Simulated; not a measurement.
## Stress against strain in HgTe

```xyz
2
Lattice="0.0000 2.9215 2.9215 2.9215 0.0000 2.9215 2.9215 2.9215 0.0000" Properties=species:S:1:pos:R:3 pbc="T T T"
Hg    0.0000    0.0000    0.0000
Te    2.9215    2.9215    2.9215
```

Atom numbers follow the list: Hg1, Te2.

The cell is COD entry 1538296, as deposited and not checked against the literature; nothing was relaxed.

No spin–orbit coupling, which matters for the heavy atoms here.

Method: DFT, LDA, all-electron LAPW, scalar-relativistic.

Settings: a Γ-centred 10×10×10 k mesh, Fermi–Dirac smearing of 0.08 eV, basis error target 1 meV/atom, no spin polarisation.

The strain is applied along the Cartesian axes of the cell as listed (the other components stay zero). Fractional coordinates are held (clamped ions).

σ is the change of stress from the unstrained cell, whose pressure is 3.85 GPa (positive in compression); in σ tension is positive, so slopes are stress–strain coefficients at that pressure. In a metal the k mesh adds noise.

Only quantities that a quadratic follows smoothly over the whole series are listed; rougher ones are left out.

```tsv
εxx = εyy	σzz (GPa)	σxx (GPa)
-0.0300	-2.97	-8.00
-0.0200	-1.87	-4.97
-0.0100	-0.90	-2.31
0.0000	0.00	0.00
0.0100	0.85	1.99
0.0300	2.46	5.13
```

Q: Fit the series and read off the stiffness at zero strain.

A: Least-squares fits y = p0 + p1 x + p2 x² to the rows give σzz (GPa): p1 = 89.9, p2 = -290; σxx (GPa): p1 = 218, p2 = -1600. So 2 C12 = 90 GPa and C11 + C12 = 218 GPa.

Q: One run, at εxx = εyy = 0.0200, is withheld. Predict its row.

A: The fits give 1.69, 3.73; the run gave 1.66, 3.70.

Run times: 7 timed runs behind this (inputs of 2 atoms) took 46 to 60 s of wall time each (median 49 s), on one thread of Arm Neoverse V1. Launch command: `dft run input.yaml --threads 1 --pin off --max-ram 3072MiB --backend cpu --events-out ev --progress --plain --runs-dir out`. The hosts were shared with other jobs. The program was a development build.
